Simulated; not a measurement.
# Ga₂AsP at several levels of theory

Method: DFT PBE0, scalar-relativistic, plane waves, PAW. The atoms stay where they are, in a cell that isn't relaxed at these levels; pressure is positive in compression.

```cif
data_structure
_symmetry_space_group_name_H-M 'P 1'
_symmetry_Int_Tables_number 1
_cell_length_a 6.8066
_cell_length_b 6.8066
_cell_length_c 6.8066
_cell_angle_alpha 33.561
_cell_angle_beta 33.561
_cell_angle_gamma 33.561
_cell_volume 85.84
loop_
_atom_site_label
_atom_site_type_symbol
_atom_site_fract_x
_atom_site_fract_y
_atom_site_fract_z
_atom_site_occupancy
Ga1 Ga 0.99756 0.99756 0.99756 1
Ga2 Ga 0.50249 0.50249 0.50249 1
P1 P 0.62502 0.62502 0.62502 1
As1 As 0.12493 0.12493 0.12493 1
```

The plane-wave cutoff is 420 eV, the Γ-centred k-mesh is 6×6×6 and the occupation rule is Gaussian smearing, 0.02 eV. The spin treatment is unpolarised.

```
fraction of exact exchange gap on mesh (eV) P (GPa) largest force (eV/Å)
                       0.1              1.57      1.7                 0.031
                      0.15              1.87      1.3                 0.029
```

Task: What do the runs give for 0.25, 0.5?

Result: They give:

```csv
fraction of exact exchange,gap on mesh (eV),P (GPa),largest force (eV/Å)
0.25,2.48,0.4,0.025
0.5,4.05,-1.5,0.040
```

Cost: 4 runs of about 12 core-minutes in all, on Intel Xeon 6975P-C (Granite Rapids) (shared hosts).